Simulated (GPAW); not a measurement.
# YbP (Fm-3m) in GPAW: convergence with convergence criteria

Aim: find how far convergence criteria must go before the results for YbP settle, at PBE. This setting moves, with any that are tied to it; all else stays.

Everything below comes from runs of GPAW 26.7.0. Logs are shortened: lines on timing, memory, paths and dates and some standing lists are left out, and cuts for length are marked. The log counts tension as positive stress, the text compression.

### Step 1. The crystal as given

The structure is cubic, space group Fm-3m (No. 225). Conventional cell: a = 5.551 Å, b = 5.551 Å, c = 5.551 Å, α = 90.00°, β = 90.00°, γ = 90.00°. Yb (site symmetry m-3m) has 6 P at 2.78 Å as nearest neighbours. P (site symmetry m-3m) has 6 Yb at 2.78 Å as nearest neighbours.

### Step 2. With convergence criteria density=0.001 energy=0.01 eigenstates=0.0001

run.py

```python
from ase.dft.bandgap import bandgap
from ase.io import read, write
from ase.units import GPa
from gpaw import GPAW, PW

atoms = read('POSCAR')
atoms.set_initial_magnetic_moments([1.0, 0.0])

calc = GPAW(mode=PW(800),
            xc='PBE',
            kpts={'size': (6, 6, 6), 'gamma': True},
            occupations={'name': 'fermi-dirac', 'width': 0.05},
            nbands=29,
            convergence={'density': 0.001, 'energy': 0.01, 'eigenstates': 0.0001},
            maxiter=100,
            txt='gpaw.txt')
atoms.calc = calc
energy = atoms.get_potential_energy()
forces = atoms.get_forces()
stress = atoms.get_stress()
calc.write('gs.gpw')
write('result.traj', atoms)
print(f'Energy: {energy:.6f} eV')
print('Forces (eV/A):')
print(forces.round(4))
print('Stress (GPa):', (stress / GPa).round(3))
print('Moments:', calc.get_magnetic_moments().round(3))
print('Fermi level:', round(calc.get_fermi_level(), 4), 'eV')
print(f'Gap: {bandgap(calc)[0]:.4f} eV, direct: {bandgap(calc, direct=True)[0]:.4f} eV')
```

POSCAR

```
YbP
1.0
    0.0000000000      2.7757500000      2.7757500000
    2.7757500000      0.0000000000      2.7757500000
    2.7757500000      2.7757500000      0.0000000000
Yb P
1 1
Direct
    0.5000000000      0.5000000000      0.5000000000
    0.0000000000      0.0000000000      0.0000000000
```

Potentials or basis: GPAW PAW data sets (gpaw-data 1.2.1), pw.

Launch:

```sh
OMP_NUM_THREADS=1 python run.py
```

gpaw.txt:

```text
__  _  _
 | _ |_)|_||  |
 |__||  | ||/\| - 26.7.0

Input parameters:
  mode=PW(ecut=800.0),
  convergence={'density': 0.001, 'energy': 0.01, 'eigenstates': 0.0001},
  kpts=MonkhorstPack(size=(6, 6, 6), gamma=True),
  maxiter=100,
  nbands=29,
  occupations=Occupations(name='fermi-dirac', width=0.05),
  xc=XC(name='PBE')

Diagonalizing LCAO Hamiltonian
Converting LCAO to pw mode

                Yb

       P

Atoms  # Å, Bohr magnetons
|   | symbol |        x |        y |        z |    initial magnetic moments |
|---|--------|----------|----------|----------|-----------------------------|
| 0 |     Yb | 2.775750 | 2.775750 | 2.775750 | ( 0.0000,  0.0000,  1.0000) |
| 1 |      P | 0.000000 | 0.000000 | 0.000000 | ( 0.0000,  0.0000,  0.0000) |

Unit cell  # Å
| periodic |        x |        y |        z |  lengths |    angles |
|----------|----------|----------|----------|----------|-----------|
|      yes | 0.000000 | 2.775750 | 2.775750 | 3.925503 | 60.000000 |
|      yes | 2.775750 | 0.000000 | 2.775750 | 3.925503 | 60.000000 |
|      yes | 2.775750 | 2.775750 | 0.000000 | 3.925503 | 60.000000 |

Number of symmetries: 48
Symmetry operations  # r_c * U_cc + t_c -> r_c
|    | kind |            matrix            |
|----|------|------------------------------|
|  0 |  σ   |  1, 0, 0,  1, 0,-1,  1,-1, 0 |
|  1 |  C2  |  1, 0, 0,  1,-1, 0,  1, 0,-1 |
|  2 |  E   |  1, 0, 0,  0, 1, 0,  0, 0, 1 |
|  3 |  σ   |  1, 0, 0,  0, 0, 1,  0, 1, 0 |
|  4 |  C4  |  1, 0,-1,  1, 0, 0,  1,-1, 0 |
|  5 |  S6  |  1, 0,-1,  1,-1, 0,  1, 0, 0 |
|  6 |  σ   |  1, 0,-1,  0, 1,-1,  0, 0,-1 |
|  7 |  C3  |  1, 0,-1,  0, 0,-1,  0, 1,-1 |
|  8 |  S6  |  1,-1, 0,  1, 0, 0,  1, 0,-1 |
|  9 |  C4  |  1,-1, 0,  1, 0,-1,  1, 0, 0 |
| 10 |  C3  |  1,-1, 0,  0,-1, 1,  0,-1, 0 |
| 11 |  σ   |  1,-1, 0,  0,-1, 0,  0,-1, 1 |
| 12 |  σ   |  0, 1, 0,  1, 0, 0,  0, 0, 1 |
| 13 |  C4  |  0, 1, 0,  0, 1,-1, -1, 1, 0 |
| 14 |  C3  |  0, 1, 0,  0, 0, 1,  1, 0, 0 |
| 15 |  S6  |  0, 1, 0, -1, 1, 0,  0, 1,-1 |
| 16 |  C2  |  0, 1,-1,  1, 0,-1,  0, 0,-1 |
| 17 |  σ   |  0, 1,-1,  0, 1, 0, -1, 1, 0 |
| 18 |  S4  |  0, 1,-1,  0, 0,-1,  1, 0,-1 |
| 19 |  C4  |  0, 1,-1, -1, 1, 0,  0, 1, 0 |
| 20 |  C3  |  0, 0, 1,  1, 0, 0,  0, 1, 0 |
| 21 |  σ   |  0, 0, 1,  0, 1, 0,  1, 0, 0 |
| 22 |  S6  |  0, 0, 1,  0,-1, 1, -1, 0, 1 |
| 23 |  C4  |  0, 0, 1, -1, 0, 1,  0,-1, 1 |
| 24 |  S4  |  0, 0,-1,  1, 0,-1,  0, 1,-1 |
| 25 |  C3  |  0, 0,-1,  0, 1,-1,  1, 0,-1 |
| 26 |  C2  |  0, 0,-1,  0,-1, 0, -1, 0, 0 |
| 27 |  S6  |  0, 0,-1, -1, 0, 0,  0,-1, 0 |
| 28 |  S4  |  0,-1, 1,  1,-1, 0,  0,-1, 0 |
| 29 |  C4  |  0,-1, 1,  0, 0, 1, -1, 0, 1 |
| 30 |  C2  |  0,-1, 1,  0,-1, 0,  1,-1, 0 |
| 31 |  σ   |  0,-1, 1, -1, 0, 1,  0, 0, 1 |
| 32 |  C3  |  0,-1, 0,  1,-1, 0,  0,-1, 1 |
| 33 |  S6  |  0,-1, 0,  0, 0,-1, -1, 0, 0 |
| 34 |  S4  |  0,-1, 0,  0,-1, 1,  1,-1, 0 |
| 35 |  C2  |  0,-1, 0, -1, 0, 0,  0, 0,-1 |
| 36 |  C2  | -1, 1, 0,  0, 1, 0,  0, 1,-1 |
| 37 |  S6  | -1, 1, 0,  0, 1,-1,  0, 1, 0 |
| 38 |  S4  | -1, 1, 0, -1, 0, 1, -1, 0, 0 |
| 39 |  C3  | -1, 1, 0, -1, 0, 0, -1, 0, 1 |
| 40 |  S6  | -1, 0, 1,  0, 0, 1,  0,-1, 1 |
| 41 |  C2  | -1, 0, 1,  0,-1, 1,  0, 0, 1 |
| 42 |  C3  | -1, 0, 1, -1, 1, 0, -1, 0, 0 |
| 43 |  S4  | -1, 0, 1, -1, 0, 0, -1, 1, 0 |
| 44 |  C2  | -1, 0, 0,  0, 0,-1,  0,-1, 0 |
| 45 |  i   | -1, 0, 0,  0,-1, 0,  0, 0,-1 |
[... 100 lines left out ...]

Reference energy: -391888.186300  # eV

eigensolver:
  PPCG
  Converge bands: occupied
  niter=2

density mixing:
  MSR1-Mixer
  Pratt-step length: 0.05
  Maximum mixing coefficient: 0.75
  Old densities: 10
  SVD Regularization: 0.005
  Good broyden scale: 1.0
  Trust region scale: 1.0
  Backstep threshold: 4.0
  History deletion threshold: 6.0
  Fourier metric: weight=20.0, sigma=0.015

occupation numbers:
  Fermi-Dirac:
    width: 0.0500  # eV

poisson solver:
  ecut: 6400.0  # eV

xc functional:
  name: PBE with 2 nearest neighbor stencil

convergence criteria:
- Maximum integral of absolute [dens]ity change: 0.001 electrons / valence electron
- Maximum [total energy] change in last 3 cyles: 0.01 eV / valence electron
- Maximum integral of absolute [eigenst]ate change: 0.0001 eV^2 / valence electron
maximum number of iterations: 100

SCF iterations
|iter     | |      energy | eigst |  dens |  magmom |
|---------|-|-------------|-------|-------|---------|
|iter:   1| |  -13.376620 | -0.16 |       |  +0.8300|
|iter:   2| |  -11.714092 | -2.03 | -0.98 |  +0.7934|
|iter:   3| |  -14.835629 | -0.41 | -1.03 |  +0.4115|
|iter:   4| |   -8.922475 | -0.78 | -0.66 |  +0.5103|
|iter:   5| |   -9.197353 | -1.77 | -1.48 |  +0.3093|
|iter:   6| |   -9.054933c| -2.97 | -1.32 |  +0.2344|
|iter:   7| |   -8.970593c| -1.94 | -1.48 |  +0.3112|
|iter:   8| |   -9.002621c| -3.51 | -1.57 |  +0.3202|
|iter:   9| |   -8.926715c| -2.29 | -1.52 |  +0.2686|
|iter:  10| |   -8.909541c| -2.64 | -1.76 |  +0.2309|
|iter:  11| |   -8.928775c| -3.74 | -1.85 |  +0.2325|
|iter:  12| |   -8.920833c| -2.59 | -1.74 |  +0.1822|
|iter:  13| |   -8.889923c| -3.22 | -1.78 |  +0.1848|
|iter:  14| |   -8.889878c| -4.52c| -2.33 |  +0.1853|
|iter:  15| |   -8.890438c| -4.96c| -2.46 |  +0.1760|
|iter:  16| |   -8.891935c| -4.99c| -2.59 |  +0.1365|
|iter:  17| |   -8.893160c| -4.84c| -2.52 |  +0.0354|
|iter:  18| |   -8.893147c| -5.40c| -2.73 |  -0.0035|
|iter:  19| |   -8.893403c| -4.76c| -3.12c|  -0.0120|

Converged in 19 steps
Energy contributions relative to reference atoms: (reference = -391888.186300)

Energy contributions:
  Kinetic:         -56.340687
  Coulomb:          51.631227
  Zero:              0.735581
  External:          0.000000
  Xc:               -4.907426
  Entropy:          -0.024198
  Spinorbit:         0.000000
  ----------------------------
  Free energy:      -8.905502
  Extrapolated:     -8.893403

dipole moment: (-15.013680, -15.013680, -15.013680)  # |e|*Ang

Total magnetic moment: (0.000000, 0.000000, -0.012041)

Local magnetic moments
|        x |        y |         z |
|----------|----------|-----------|
| 0.000000 | 0.000000 | -0.010613 |  # Yb   0
| 0.000000 | 0.000000 | -0.000378 |  # P    1

Fermi level: 7.360
Eigenvalues  # (at kpt = [0.000, 0.000, 0.000])
| band index |      eig [eV] | occ [0-1] |      eig [eV] | occ [0-1] |
|------------|---------------|-----------|---------------|-----------|
|          0 |       -43.418 |     1.000 |       -43.423 |     1.000 |
|        ... |               |           |               |           |
|          4 |        -2.985 |     1.000 |        -2.986 |     1.000 |
|          5 |         6.578 |     1.000 |         6.571 |     1.000 |
|          6 |         6.578 |     1.000 |         6.571 |     1.000 |
|          7 |         6.578 |     1.000 |         6.571 |     1.000 |
|          8 |         6.962 |     1.000 |         6.953 |     1.000 |
|          9 |         7.025 |     0.999 |         7.017 |     0.999 |
[... 8 lines left out ...]
|         18 |        11.206 |     0.000 |        11.205 |     0.000 |
|         19 |        11.206 |     0.000 |        11.205 |     0.000 |
|        ... |               |           |               |           |
|         28 |        27.633 |     0.000 |        27.631 |     0.000 |

No gap
No difference between direct/indirect transitions

Forces  # eV/Ang
|        x |        y |        z |
|----------|----------|----------|
| -0.00000 | -0.00000 |  0.00000 |  # Yb   0
| -0.00000 | -0.00000 | -0.00000 |  # P    1

Stress tensor  # eV/Ang^3
|         x |         y |         z |
|-----------|-----------|-----------|
| -0.020825 | -0.000000 |  0.000000 |
| -0.000000 | -0.020825 |  0.000000 |
|  0.000000 |  0.000000 | -0.020825 |

# Writing to gs.gpw (mode='')
```

stdout:

```text
Energy: -8.893403 eV
Forces (eV/A):
[[-0. -0.  0.]
 [-0. -0. -0.]]
Stress (GPa): [-3.337 -3.337 -3.337  0.     0.    -0.   ]
Moments: [-0.011 -0.   ]
Fermi level: 7.3599 eV
Gap: 0.0000 eV, direct: 0.0000 eV
```

Run time: 52 s. Hardware: 1 thread of Intel Xeon 6975P-C (Granite Rapids), shared host; peak memory 0.23 GiB.

Results:

```yaml
Free_energy: -8.9055 eV
Pressure: 3.3 GPa
Band_gap_on_the_k_mesh: none (metal or under the smearing width)
Net_moment: -0.01 μB per cell
```

### Step 3. With convergence criteria default

run.py: that of step 2 with these lines changed.

```diff
@@ -13,3 +13,2 @@
             nbands=29,
-            convergence={'density': 0.001, 'energy': 0.01, 'eigenstates': 0.0001},
             maxiter=100,
```

POSCAR is that of step 2.

Potentials or basis: GPAW PAW data sets (gpaw-data 1.2.1), pw.

Launch:

```sh
OMP_NUM_THREADS=1 python run.py
```

It took 61 s on 1 thread of Intel Xeon 6975P-C (Granite Rapids), shared host; peak memory 0.23 GiB.

The run converged. Its results:

- Free energy: -8.9055 eV
- Pressure: 3.3 GPa
- Band gap on the k mesh: none (metal or under the smearing width)
- Net moment: 0.00 μB per cell

### Step 4. With convergence criteria density=1e-05 energy=1e-05

run.py: that of step 3 with these lines changed.

```diff
@@ -13,2 +13,3 @@
             nbands=29,
+            convergence={'density': 1e-05, 'energy': 1e-05},
             maxiter=100,
```

POSCAR is that of step 3.

Launch:

```sh
OMP_NUM_THREADS=1 python run.py
```

Run time: 65 s. Hardware: 1 thread of Intel Xeon 6975P-C (Granite Rapids), shared host; peak memory 0.23 GiB.

The run converged. Its results:

```yaml
Free_energy: -8.9055 eV
Pressure: 3.3 GPa
Band_gap_on_the_k_mesh: none (metal or under the smearing width)
Net_moment: 0.00 μB per cell
```

### Step 5. With convergence criteria density=1e-05 forces=0.0001

run.py: that of step 4 with these lines changed.

```diff
@@ -13,3 +13,3 @@
             nbands=29,
-            convergence={'density': 1e-05, 'energy': 1e-05},
+            convergence={'density': 1e-05, 'forces': 0.0001},
             maxiter=100,
```

POSCAR is that of step 4.

Launch:

```sh
OMP_NUM_THREADS=1 python run.py
```

It took 67 s on 1 thread of Intel Xeon 6975P-C (Granite Rapids), shared host; peak memory 0.23 GiB.

Results (log left out):

- Free energy: -8.9055 eV
- Pressure: 3.3 GPa
- Band gap on the k mesh: none (metal or under the smearing width)
- Net moment: 0.00 μB per cell

### Step 6. With convergence criteria density=1e-06 energy=1e-06 eigenstates=1e-10

run.py: that of step 5 with these lines changed.

```diff
@@ -13,3 +13,3 @@
             nbands=29,
-            convergence={'density': 1e-05, 'forces': 0.0001},
+            convergence={'density': 1e-06, 'energy': 1e-06, 'eigenstates': 1e-10},
             maxiter=100,
```

POSCAR is that of step 5.

Potentials or basis: GPAW PAW data sets (gpaw-data 1.2.1), pw.

Launch:

```sh
OMP_NUM_THREADS=1 python run.py
```

Wall time 67 s (1 thread of Intel Xeon 6975P-C (Granite Rapids), shared host); peak memory 0.23 GiB.

The run converged. Its results:

* Free energy: -8.9055 eV
* Pressure: 3.3 GPa
* Band gap on the k mesh: none (metal or under the smearing width)
* Net moment: 0.00 μB per cell

### Step 7. Result

```
                        convergence criteria  energy less the tightest run, at zero smearing (meV/atom)  largest site moment (μB)  SCF cycles  CPU time (s)  peak memory (GiB)
density=0.001 energy=0.01 eigenstates=0.0001                                                       0.01                      0.01          19            52               0.23
                                     default                                                       0.00                      0.00          21            61               0.23
                  density=1e-05 energy=1e-05                                                       0.00                      0.00          23            65               0.23
                 density=1e-05 forces=0.0001                                                       0.00                      0.00          24            67               0.23
density=1e-06 energy=1e-06 eigenstates=1e-10                                                       0.00                      0.00          24            67               0.23
```

Against the tightest run, the energy stays within 1 meV/atom from density=0.001 energy=0.01 eigenstates=0.0001 on; the largest site moment stays within 0.02 μB from density=0.001 energy=0.01 eigenstates=0.0001 on. The tightest run that finished is the yardstick and may itself not be fully converged.

Caveats: one-centre terms of the f shell are cut off; spin-orbit coupling is left out, which moves the levels of the heavy elements; without U or exact exchange the f levels are misplaced, which can close gaps and shift moments and volumes.
